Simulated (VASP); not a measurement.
Input of a VASP 6.6.1 run:

The input INCAR:

```
SYSTEM = PtS
PREC = Accurate
ENCUT = 520
EDIFF = 1E-6
ISMEAR = 0
SIGMA = 0.02
LREAL = .False.
LASPH = .True.
NELM = 100
ALGO = Fast
ISIF = 2
LWAVE = .False.
LCHARG = .True.
LNONCOLLINEAR = .True.
MAGMOM = 0 0 0 0 0 0 0 0 0 0 0 0
LORBIT = 11
LSORBIT = .True.
GGA_COMPAT = .False.
LMAXMIX = 4
GGA = PS
LVHAR = .True.
```

File KPOINTS:

```
regular mesh
0
Gamma
  10 10 6
  0 0 0
```

File POSCAR:

```
PtS
1.0
    3.4740500000      0.0000000000      0.0000000000
    0.0000000000      3.4740500000      0.0000000000
    0.0000000000      0.0000000000      6.0683000000
Pt S
2 2
Direct
    0.5000000000      1.0000000000      0.5000000000
    1.0000000000      0.5000000000      0.0000000000
    1.0000000000      0.0000000000      0.7500000000
    0.0000000000      0.0000000000      0.2500000000
```

Potentials or basis: VASP PAW PBE potentials, release 64 (Pt, S).

The run is started by

```sh
$ cat potpaw_PBE.64/Pt/POTCAR potpaw_PBE.64/S/POTCAR > POTCAR
$ mpirun -np 1 vasp_ncl > vasp.out
```

Problem. Estimate the pressure.

Solution. 0.1 GPa.

Problem. Predict the net moment.

Solution. 0.00 μB per cell.

Moments on the atoms (μB; x, y, z):
```
Pt  0.00 0.00 0.00
Pt  0.00 0.00 0.00
S   0.00 0.00 0.00
S   0.00 0.00 0.00
```

Caveat: the PAW data sets were made with another functional, which shifts forces and pressure a little.

The PBEsol single point with spin-orbit coupling behind this (4 atoms in its input) took 5.3 min of wall time on one MPI rank of AMD EPYC 9R45 (Zen 5). The host was shared with other jobs.
